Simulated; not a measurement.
**InHg: course of a relaxation**

All numbers below come from an electronic-structure code, DFT PBE, scalar-relativistic, plane waves, PAW. Run with 420 eV cutoff, 12×12×4 k-mesh, Gaussian smearing of 0.10 eV, no spin polarisation.

What was changed: biaxial strain in the a-b plane, c and atoms relaxed: -1.0 %.

Spin–orbit coupling is left out, which can shift energies with elements as heavy as these.

Input:

```yaml
crystal:
  lattice:
    - [3.7330515912, 0.0, 0.0]
    - [-1.8665257956, 3.2329175116, 0.0]
    - [0.0, 0.0, 13.3993725442]
  atoms:
    - { symbol: In, position: [0.6666666667, 0.3333333333, 0.8333333333] }
    - { symbol: In, position: [0.3333333333, 0.6666666667, 0.1666666667] }
    - { symbol: In, position: [0.0, 0.0, 0.5] }
    - { symbol: Hg, position: [0.0, 0.0, 0.0] }
    - { symbol: Hg, position: [0.6666666667, 0.3333333333, 0.3333333333] }
    - { symbol: Hg, position: [0.3333333333, 0.6666666667, 0.6666666667] }
basis:
  ecutwfc: 420
kpoints:
  mp_grid: { grid: [12, 12, 4] }
hamiltonian:
  xc: pbe
scf:
  occupations: { method: gaussian, width: 0.1 }
output:
  forces: true
  stress: true
  eigenvalues: true
relax:
  adjacent_minimum: "off"
  f_tol: 0.008
  max_steps: 40
  cell: { stress_tol: 0.015, fix: [a, b, gamma] }
```

F is the free energy. Steps run on the plane waves of an earlier cell, but the last one, and at times one on the way, on a freshly chosen basis, so a repeated geometry can differ a little in energy. The held parts of the cell keep their stress, so P needn't end at zero.

Steps:

| step | F − F(1) (eV) | largest force component (eV/Å) | V (Å³/atom) | P (GPa) |
| --- | --- | --- | --- | --- |
| 1 | 0.0000 | 0.000 | 26.952 | 0.28 |
| 2 | -0.0001 | 0.000 | 27.005 | 0.21 |
| 3 | -0.0001 | 0.000 | 27.032 | 0.17 |
| 4 | -0.0002 | 0.000 | 27.032 | 0.17 |

Relaxed structure:

```xyz
6
Lattice="3.7331 0.0000 0.0000 -1.8665 3.2329 0.0000 0.0000 0.0000 13.4391" Properties=species:S:1:pos:R:3 pbc="T T T"
In    1.8665    1.0776   11.1993
In    0.0000    2.1553    2.2399
In    0.0000    0.0000    6.7196
Hg    0.0000    0.0000    0.0000
Hg    1.8665    1.0776    4.4797
Hg    0.0000    2.1553    8.9594
```

The structure is trigonal, space group R-3m (No. 166). The conventional cell has a = 3.733 Å, b = 3.733 Å, c = 13.439 Å, α = 90.00°, β = 90.00°, γ = 120.00°. Around In (site symmetry -3m) lie 6 Hg at 3.11 Å. Hg (site symmetry -3m) is surrounded by 6 In at 3.11 Å.

The run converged. The run took roughly 30 core-seconds.